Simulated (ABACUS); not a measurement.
# Si (Fd-3m) in ABACUS: notebook

The runs below take Si through equation of state, with PBE.

Program: ABACUS 3.10.1. These are calculated values, not measurements. Logs are shortened: lines on timing, memory, paths and dates and some standing lists are left out, and cuts for length are marked.

### 1 Starting point

It takes space group Fd-3m (No. 227, cubic). The conventional cell has a = 5.444 Å, b = 5.444 Å, c = 5.444 Å, α = 90.00°, β = 90.00°, γ = 90.00°. Si (site symmetry -43m) is surrounded by 4 Si at 2.36 Å.

### 2 Equation of state, PBE, 18.95 Å³/atom (volume scaled by 0.94)

File INPUT:

```
INPUT_PARAMETERS
suffix              Si
calculation         scf
basis_type          lcao
pseudo_dir          ./
orbital_dir         ./
symmetry            1
dft_functional      pbe
ecutwfc             100
pseudo_rcut         10
nspin               1
nbands              8
ks_solver           genelpa
smearing_method     fd
smearing_sigma      0.00367493
scf_thr             1e-07
scf_nmax            100
mixing_type         broyden
mixing_beta         0.7
cal_force           1
cal_stress          1
out_mul             1
```

File STRU:

```
ATOMIC_SPECIES
Si 28.0850 Si.upf

NUMERICAL_ORBITAL
Si_confined-atom_7au_1s1p.orb

LATTICE_CONSTANT
1.8897261246

LATTICE_VECTORS
0.0000000000 2.6662876123 2.6662876123
2.6662876123 0.0000000000 2.6662876123
2.6662876123 2.6662876123 0.0000000000

ATOMIC_POSITIONS
Direct

Si
0.0
2
0.5000000000 0.5000000000 0.5000000000 1 1 1
0.7500000000 0.7500000000 0.7500000000 1 1 1
```

File KPT:

```
K_POINTS
0
Gamma
8 8 8 0 0 0
```

Potentials or basis: PseudoDojo NC SR 0.4.1 PBE standard, SZ LCAO (the cutoffs set its grid).

Launch:

```console
> OMP_NUM_THREADS=1 mpirun -np 4 abacus > log
```

running log:

```text
ABACUS v3.10.1

               Atomic-orbital Based Ab-initio Computation at UStc

 ------------------------------------------------------------------------------------

 READING GENERAL INFORMATION
                           global_out_dir = OUT.Si/
                           global_in_card = INPUT
                               pseudo_dir = ./
                              orbital_dir = ./
                                    DSIZE = 4
                                    GSIZE = 1

 READING UNITCELL INFORMATION
                                    ntype = 1
                  lattice constant (Bohr) = 1.88973
              lattice constant (Angstrom) = 1

 READING ATOM TYPE 1
                               atom label = Si
                      L=0, number of zeta = 1
                      L=1, number of zeta = 1
             number of atom for this type = 2

                        TOTAL ATOM NUMBER = 2
DIRECT COORDINATES
    atom                   x                   y                   z     mag                  vx                  vy                  vz
taud_Si1            0.5000000000        0.5000000000        0.5000000000  0.0000        0.0000000000        0.0000000000        0.0000000000
taud_Si2            0.7500000000        0.7500000000        0.7500000000  0.0000        0.0000000000        0.0000000000        0.0000000000

                          Volume (Bohr^3) = 255.828
                             Volume (A^3) = 37.9097

 Lattice vectors: (Cartesian coordinate: in unit of a_0)
                   +0            +2.66629            +2.66629
             +2.66629                  +0            +2.66629
             +2.66629            +2.66629                  +0
 Reciprocal vectors: (Cartesian coordinate: in unit of 2 pi/a_0)
            -0.187527           +0.187527           +0.187527
            +0.187527           -0.187527           +0.187527
            +0.187527           +0.187527           -0.187527
 The esolver type has been set to : ksdft_lcao

                PAO radial cut off (Bohr) = 10

 Read in pseudopotential file is Si.upf
                     pseudopotential type = NC
          exchange-correlation functional = PBE
                 nonlocal core correction = 1
                        valence electrons = 4
                                     lmax = 2
                           number of zeta = 2
                     number of projectors = 6
                           L of projector = 0
                           L of projector = 0
                           L of projector = 1
                           L of projector = 1
                           L of projector = 2
                           L of projector = 2
     initial pseudo atomic orbital number = 8

 SETUP THE ELECTRONS NUMBER
            electron number of element Si = 4
      total electron number of element Si = 8
            AUTOSET number of electrons:  = 8
                           occupied bands = 4
                                   NLOCAL = 8
                                   NBANDS = 8
                                   NBANDS = 8
                                   NLOCAL = 8

 SETUP THE PLANE WAVE BASIS
 energy cutoff for charge/potential (unit:Ry) = 400
            fft grid for charge/potential = [ 45, 45, 45 ]
                        fft grid division = [ 3, 3, 3 ]
        big fft grid for charge/potential = [ 15, 15, 15 ]
                                     nbxx = 900
                                     nrxx = 24300

 SETUP PLANE WAVES FOR CHARGE/POTENTIAL
                    number of plane waves = 34621
                         number of sticks = 1393

 PARALLEL PW FOR CHARGE/POTENTIAL
     PROC   COLUMNS(POT)             PW
        1            348           8654
        2            348           8655
        3            348           8654
        4            349           8658
 --------------- sum -------------------
        4           1393          34621
                            number of |g| = 344
                                  max |g| = 36.1509
                                  min |g| = 0

----------- Double Check Mixing Parameters Begin ------------
mixing_type: broyden
mixing_beta: 0.7
mixing_gg0: 1
mixing_gg0_min: 0.1
mixing_ndim: 8
----------- Double Check Mixing Parameters End ------------
[... 25 lines left out ...]
                   SPACE GROUP OPERATIONS = 48
                                       C2 = 3
                                       C3 = 8
                                       C4 = 0
                                       C6 = 0
                                       S1 = 6
                                       S3 = 0
                                       S4 = 6
                                       S6 = 0
                              POINT GROUP = T_d
               POINT GROUP IN SPACE GROUP = O_h

 SETUP K-POINTS
                                    nspin = 1
                   Input type of k points = Monkhorst-Pack(Gamma)
                                   nkstot = 512
                       right hand lattice = 1
(for reciprocal lattice: )
                             BRAVAIS TYPE = 2
                     BRAVAIS LATTICE NAME = 02. Cubic I (body-centered)
                                    ibrav = 2
                       right hand lattice = 1
(for k-lattice: )
                             BRAVAIS TYPE = 2
                     BRAVAIS LATTICE NAME = 02. Cubic I (body-centered)
                                    ibrav = 2
                       right hand lattice = 1
                        ROTATION MATRICES = 48
                               nkstot_ibz = 29
K-POINTS REDUCTION ACCORDING TO SYMMETRY
     IBZ    DIRECT_X    DIRECT_Y    DIRECT_Z  WEIGHT  ibz2bz
       1  0.00000000  0.00000000  0.00000000  0.0020       0
       2  0.12500000  0.12500000  0.12500000  0.0156       1
       3  0.25000000  0.25000000  0.25000000  0.0156       2
       4  0.37500000  0.37500000  0.37500000  0.0156       3
       5  0.50000000  0.50000000  0.50000000  0.0078       4
       6  0.12500000  0.12500000  0.00000000  0.0117       9
[... 21 lines left out ...]
      28 -0.12500000  0.50000000  0.37500000  0.0234     101
      29  0.50000000  0.25000000 -0.25000000  0.0117     166

                               nkstot now = 29
[... K-POINTS DIRECT COORDINATES: 29 rows ...]

           k-point number in this process = 29
       minimum distributed K point number = 29
[... stars of the k points ...]

[... K-POINTS CARTESIAN COORDINATES: 29 rows ...]

[... K-POINTS DIRECT COORDINATES: 29 rows ...]

 SETUP PLANE WAVES FOR WAVE FUNCTIONS
     energy cutoff for wavefunc (unit:Ry) = 100
              fft grid for wave functions = [ 45, 45, 45 ]
                    number of plane waves = 5577
                         number of sticks = 421

 PARALLEL PW FOR WAVE FUNCTIONS
     PROC   COLUMNS(POT)             PW
        1            105           1394
        2            105           1394
        3            106           1395
        4            105           1394
 --------------- sum -------------------
        4            421           5577

 SET NONLOCAL PSEUDOPOTENTIAL PROJECTORS
[... 5 lines left out ...]

 SETUP SEARCHING RADIUS FOR PROGRAM TO SEARCH ADJACENT ATOMS
                  longest orb rcut (Bohr) = 7
   longest nonlocal projector rcut (Bohr) = 1.94
                     search radius (Bohr) = 17.9
              searching radius is (Bohr)) = 17.9
         searching radius unit is (Bohr)) = 1.89
                         PeriodicBoundary = 1
                        Radius(unit:lat0) = 9.46
                                   glayer = [ 5, 5, 5 ]
                             glayer_minus = [ 4, 4, 4 ]

Find the coordinate range of the input atom(unit:lat0).
                                  min_tau = [ -18.7, -18.7, -18.7 ]
                                  max_tau = [ 25.3, 25.3, 25.3 ]
                                BoxNumber = [ 9, 9, 9 ]

 SETUP EXTENDED REAL SPACE GRID FOR GRID INTEGRATION
                          real space grid = [ 45, 45, 45 ]
                 big cell numbers in grid = [ 15, 15, 15 ]
             meshcell numbers in big cell = [ 3, 3, 3 ]
                        extended fft grid = [ 19, 19, 19 ]
                dimension of extened grid = [ 54, 54, 54 ]
                            UnitCellTotal = 125
              Atom number in sub-FFT-grid = 2
    Local orbitals number in sub-FFT-grid = 8
                                ParaV.nnr = 1176
                                 init_chg = atomic

 LCAO ALGORITHM --------------- ION=   1  ELEC=   1--------------------------------

 Density error is 0.0700624996308
----------------------------------------------------------
     Energy           Rydberg                 eV
----------------------------------------------------------
 E_KohnSham     -16.7820909000       -228.3320605944
 E_Harris       -16.7271812116       -227.5849759566
 E_Fermi        0.5814398402         7.9108948703
----------------------------------------------------------
[... 58 lines left out ...]
 Density error is 1.46510707972e-08
----------------------------------------------------------
     Energy           Rydberg                 eV
----------------------------------------------------------
 E_KohnSham     -16.7821537125       -228.3329152015
 E_KS(sigma->0) -16.7821537125       -228.3329152015
 E_Harris       -16.7821536917       -228.3329149193
 E_band         0.8665705281         11.7902969016
 E_one_elec     5.6560131118         76.9540062838
 E_Hartree      0.8168244949         11.1134673964
 E_xc           -6.1491352122        -83.6632766589
 E_Ewald        -17.1058561070       -232.7371122227
 E_entropy(-TS) -0.0000000000        -0.0000000000
 E_descf        0.0000000000         0.0000000000
 E_exx          0.0000000000         0.0000000000
 E_Fermi        0.5886832158         8.0094460512
----------------------------------------------------------

 charge density convergence is achieved
 final etot is -228.3329152 eV
 EFERMI = 8.0094460512 eV

 STATE ENERGY(eV) AND OCCUPATIONS    NSPIN == 1
 1/29 kpoint (Cartesian) = 0.0000 0.0000 0.0000 (1069 pws)
       1       -5.72491     0.00390625
       2        7.00259     0.00390625
       3        7.00259     0.00390625
       4        7.00259     0.00390625
       5        9.92060    9.81088e-20
       6        9.92060    9.81088e-20
       7        9.92060    9.81088e-20
       8        11.2592    2.31727e-31
[... 41 lines left out ...]
 6/29 kpoint (Cartesian) = 0.0000 0.0000 0.046882 (1081 pws)
       1       -5.43498      0.0234375
       2        5.54372      0.0234375
       3        5.99261      0.0234375
       4        5.99261      0.0234375
       5        9.57812    5.55340e-16
       6        11.5397    5.08692e-33
       7        11.5397    5.08692e-33
       8        12.6569    1.00587e-42

[... levels at 23 further k points ...]

 correction force for each atom along direction 1 is 1.31605e-08
 correction force for each atom along direction 2 is -4.21728e-08
 correction force for each atom along direction 3 is -6.26838e-08
------------------------------------------------------------------------------------------
 TOTAL-FORCE (eV/Angstrom)
------------------------------------------------------------------------------------------
                       Si1         0.0000000000         0.0000000000         0.0000000000
                       Si2         0.0000000000         0.0000000000         0.0000000000
------------------------------------------------------------------------------------------

----------------------------------------------------------------
 TOTAL-STRESS (KBAR)
----------------------------------------------------------------
       170.3021954780        -0.0000000000         0.0000000000
         0.0000000000       170.3021954780         0.0000000000
         0.0000000000        -0.0000000000       170.3021954780
----------------------------------------------------------------
 TOTAL-PRESSURE: 170.302195 KBAR

 --------------------------------------------
 !FINAL_ETOT_IS -228.3329152014973999 eV
 --------------------------------------------
```

It took 1.3 s on 4 MPI ranks of AMD EPYC 7B13 (Zen 3), shared host; peak memory 0.4 GiB.

These settings aren't checked as converged: the numbers below hold their error.

Results:

| Quantity | Value |
| --- | --- |
| Free energy | -228.3329 eV |
| Pressure | 17.0 GPa |
| Band gap on the k mesh | 2.09 eV, indirect (least direct gap 2.92 eV) |

Caveat: the atomic orbitals were generated for these runs and aren't a published set; the basis of atomic orbitals isn't converged, which shifts pressures, moduli and gaps.

### 3 Equation of state, PBE, 19.36 Å³/atom (volume scaled by 0.96)

INPUT is that of step 2.

Edit STRU of step 2 so:

```diff
@@ -10,5 +10,5 @@
 LATTICE_VECTORS
-0.0000000000 2.6662876123 2.6662876123
-2.6662876123 0.0000000000 2.6662876123
-2.6662876123 2.6662876123 0.0000000000
+0.0000000000 2.6850649043 2.6850649043
+2.6850649043 0.0000000000 2.6850649043
+2.6850649043 2.6850649043 0.0000000000
```

KPT is that of step 2.

Potentials or basis: PseudoDojo NC SR 0.4.1 PBE standard, SZ LCAO (the cutoffs set its grid).

Launch:

```console
> OMP_NUM_THREADS=1 mpirun -np 4 abacus > log
```

Run time: 1.3 s. Hardware: 4 MPI ranks of AMD EPYC 7B13 (Zen 3), shared host; peak memory 0.4 GiB.

These settings aren't checked as converged: the numbers below hold their error.

Results:

- Free energy: -228.4117 eV
- Pressure: 14.3 GPa
- Band gap on the k mesh: 2.09 eV, indirect (least direct gap 2.91 eV)

Caveat: the atomic orbitals were generated for these runs and aren't a published set; the basis of atomic orbitals isn't converged, which shifts pressures, moduli and gaps.

### 4 Equation of state, PBE, 19.76 Å³/atom (volume scaled by 0.98)

INPUT is that of step 3.

Edit STRU of step 3 so:

```diff
@@ -10,5 +10,5 @@
 LATTICE_VECTORS
-0.0000000000 2.6850649043 2.6850649043
-2.6850649043 0.0000000000 2.6850649043
-2.6850649043 2.6850649043 0.0000000000
+0.0000000000 2.7035831784 2.7035831784
+2.7035831784 0.0000000000 2.7035831784
+2.7035831784 2.7035831784 0.0000000000
```

KPT is that of step 3.

Launch:

```console
> OMP_NUM_THREADS=1 mpirun -np 4 abacus > log
```

Run time: 1.3 s. Hardware: 4 MPI ranks of AMD EPYC 7B13 (Zen 3), shared host; peak memory 0.4 GiB.

The run converged, but some of its settings lie outside the range that counts as converged, so its numbers aren't taken as properties of the crystal.

What came out:

| Quantity | Value |
| --- | --- |
| Free energy | -228.4776 eV |
| Pressure | 11.9 GPa |
| Band gap on the k mesh | 2.09 eV, indirect (least direct gap 2.89 eV) |

Caveat: the atomic orbitals were generated for these runs and aren't a published set; the basis of atomic orbitals isn't converged, which shifts pressures, moduli and gaps.

### 5 Equation of state, PBE, 20.16 Å³/atom

INPUT is that of step 4.

Edit STRU of step 4 so:

```diff
@@ -10,5 +10,5 @@
 LATTICE_VECTORS
-0.0000000000 2.7035831784 2.7035831784
-2.7035831784 0.0000000000 2.7035831784
-2.7035831784 2.7035831784 0.0000000000
+0.0000000000 2.7218511865 2.7218511865
+2.7218511865 0.0000000000 2.7218511865
+2.7218511865 2.7218511865 0.0000000000
```

KPT is that of step 4.

Launch:

```console
> OMP_NUM_THREADS=1 mpirun -np 4 abacus > log
```

Run time: 1.2 s. Hardware: 4 MPI ranks of AMD EPYC 7B13 (Zen 3), shared host; peak memory 0.4 GiB.

The run converged, but some of its settings lie outside the range that counts as converged, so its numbers aren't taken as properties of the crystal.

What came out:

* Free energy: -228.5318 eV
* Pressure: 9.7 GPa
* Band gap on the k mesh: 2.10 eV, indirect (least direct gap 2.88 eV)

Caveat: the atomic orbitals were generated for these runs and aren't a published set; the basis of atomic orbitals isn't converged, which shifts pressures, moduli and gaps.

### 6 Equation of state, PBE, 20.57 Å³/atom (volume scaled by 1.02)

INPUT is that of step 5.

Edit STRU of step 5 so:

```diff
@@ -10,5 +10,5 @@
 LATTICE_VECTORS
-0.0000000000 2.7218511865 2.7218511865
-2.7218511865 0.0000000000 2.7218511865
-2.7218511865 2.7218511865 0.0000000000
+0.0000000000 2.7398772164 2.7398772164
+2.7398772164 0.0000000000 2.7398772164
+2.7398772164 2.7398772164 0.0000000000
```

KPT is that of step 5.

Potentials or basis: PseudoDojo NC SR 0.4.1 PBE standard, SZ LCAO (the cutoffs set its grid).

Launch:

```console
> OMP_NUM_THREADS=1 mpirun -np 4 abacus > log
```

Wall time 1.4 s (4 MPI ranks of AMD EPYC 7B13 (Zen 3), shared host); peak memory 0.4 GiB.

These settings aren't checked as converged: the numbers below hold their error.

What came out:

```
Free energy            : -228.5753 eV
Pressure               : 7.7 GPa
Band gap on the k mesh : 2.10 eV, indirect (least direct gap 2.87 eV)
```

Caveat: the atomic orbitals were generated for these runs and aren't a published set; the basis of atomic orbitals isn't converged, which shifts pressures, moduli and gaps.

### 7 Equation of state, PBE, 20.97 Å³/atom (volume scaled by 1.04)

INPUT is that of step 6.

Edit STRU of step 6 so:

```diff
@@ -10,5 +10,5 @@
 LATTICE_VECTORS
-0.0000000000 2.7398772164 2.7398772164
-2.7398772164 0.0000000000 2.7398772164
-2.7398772164 2.7398772164 0.0000000000
+0.0000000000 2.7576691254 2.7576691254
+2.7576691254 0.0000000000 2.7576691254
+2.7576691254 2.7576691254 0.0000000000
```

KPT is that of step 6.

Launch:

```console
> OMP_NUM_THREADS=1 mpirun -np 4 abacus > log
```

Wall time 1.3 s (4 MPI ranks of AMD EPYC 7B13 (Zen 3), shared host); peak memory 0.4 GiB.

The run converged, but some of its settings lie outside the range that counts as converged, so its numbers aren't taken as properties of the crystal.

What came out:

```
Free energy            : -228.6092 eV
Pressure               : 5.8 GPa
Band gap on the k mesh : 2.10 eV, indirect (least direct gap 2.81 eV)
```

Caveat: the atomic orbitals were generated for these runs and aren't a published set; the basis of atomic orbitals isn't converged, which shifts pressures, moduli and gaps.

### 8 Equation of state, PBE, 21.37 Å³/atom (volume scaled by 1.06)

INPUT is that of step 7.

Edit STRU of step 7 so:

```diff
@@ -10,5 +10,5 @@
 LATTICE_VECTORS
-0.0000000000 2.7576691254 2.7576691254
-2.7576691254 0.0000000000 2.7576691254
-2.7576691254 2.7576691254 0.0000000000
+0.0000000000 2.7752343705 2.7752343705
+2.7752343705 0.0000000000 2.7752343705
+2.7752343705 2.7752343705 0.0000000000
```

KPT is that of step 7.

Launch:

```console
> OMP_NUM_THREADS=1 mpirun -np 4 abacus > log
```

Wall time 1.2 s (4 MPI ranks of AMD EPYC 7B13 (Zen 3), shared host); peak memory 0.4 GiB.

These settings aren't checked as converged: the numbers below hold their error.

What came out:

```
Free energy            : -228.6344 eV
Pressure               : 4.2 GPa
Band gap on the k mesh : 2.10 eV, indirect (least direct gap 2.56 eV)
```

Caveat: the atomic orbitals were generated for these runs and aren't a published set; the basis of atomic orbitals isn't converged, which shifts pressures, moduli and gaps.

### 9 Equation of state, PBE

Potentials or basis: PseudoDojo NC SR 0.4.1 PBE standard, SZ LCAO (the cutoffs set its grid).

This step only gathers the single runs of the series.

These settings aren't checked as converged: the numbers below hold their error.

Results:

```yaml
Equilibrium_volume: "22.61 Å³/atom (rough: see the caveat)"
Bulk_modulus: 66 GPa (rough)
```

Caveat: the atomic orbitals were generated for these runs and aren't a published set; the minimum lies near or beyond the end of the volumes run; the basis of atomic orbitals isn't converged, which shifts pressures, moduli and gaps.
